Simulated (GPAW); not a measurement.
Runs of GPAW 26.7.0 on KCl (Sylvite). Symmetry: Fm-3m, No. 225, cubic system. Conventional cell: a = 6.293 Å, b = 6.293 Å, c = 6.293 Å, α = 90.00°, β = 90.00°, γ = 90.00°. K (site symmetry m-3m) has 6 Cl at 3.15 Å as nearest neighbours. Cl (site symmetry m-3m) is surrounded by 6 K at 3.15 Å. 

```tsv
task	level	potentials or basis	cell	k mesh	cutoff (eV)	smearing	response ecut	frequency	extrapolate	qp bands	integrate gamma	mesh quality	gap on the mesh (eV)	pressure (GPa)	V0 of scaled cells (Å³/atom)	B0 (GPa)
equation of state	PBEsol	PAW data sets generated in the run's folder for this functional, pw	as given	7 × 7 × 7	600	fermi-dirac 0.05 eV	-	-	-	-	-	not flagged	-	-	30.40	(b)
band structure	vdW-DF	GPAW PAW data sets (gpaw-data 1.2.1), pw	as given	7 × 7 × 7	600	fermi-dirac 0.05 eV	-	-	-	-	-	not flagged	5.33	-	-	-
band structure	PBE	PAW data sets generated in the run's folder for this functional, pw	as given	7 × 7 × 7	600	fermi-dirac 0.05 eV	-	-	-	-	-	not flagged	5.19	0.7	-	-
equation of state	PBE	GPAW PAW data sets (gpaw-data 1.2.1), pw	as given	7 × 7 × 7	600	fermi-dirac 0.05 eV	-	-	-	-	-	not flagged	-	-	32.48	(a)
relaxation of cell and atoms	PBEsol	PAW data sets generated in the run's folder for this functional, pw	relaxed	7 × 7 × 7	600	fermi-dirac 0.05 eV	-	-	-	-	-	not flagged	5.12	0.0	-	-
band structure	BP86	PAW data sets generated in the run's folder for this functional, pw	as given	7 × 7 × 7	600	fermi-dirac 0.05 eV	-	-	-	-	-	not flagged	(c)	0.6	-	-
one-shot levels of the hybrid HSE06	LDA	the program's PAW data sets (release 1.2.1) made for this functional, pw	as given	5 × 5 × 5	500	fermi-dirac 0.05 eV	-	-	-	-	-	coarse	4.75	-2.2	-	-
```

Alike in all rows: no spin polarisation.

Q: Estimate the missing entries.

A: (a) 16; (b) 19; (c) 5.17.

Caveats: an odd mesh through Γ misses points on the zone boundary, where band edges often lie (some runs); the PAW data sets were made with another functional, which shifts forces and pressure a little (some runs); the real-space grid changes only in steps as the cell moves (some runs); the cutoff is short for stress and forces, so pressures can be off by a GPa or more (some runs); energy and the plain gap are those of the semilocal run (some runs); the hybrids' values are one shot on its orbitals and mesh (some runs).

Not every run made on this cell is shown here.

Cost: 7 timed runs behind this (inputs of 2 atoms) took 22 s to 8.5 min of wall time each (median 76 s), on one thread of various AMD EPYC, Arm Neoverse and Intel Xeon processors. For example: PBEsol cell relaxation, 22 s; vdW-DF band structure, 54 s; PBE equation of state, 60 s; BP86 band structure, 76 s; PBE band structure, 89 s; PBEsol equation of state, 1.9 min. The times give a sense of scale, and aren't a controlled comparison. The hosts were shared with other jobs, which can slow a run.
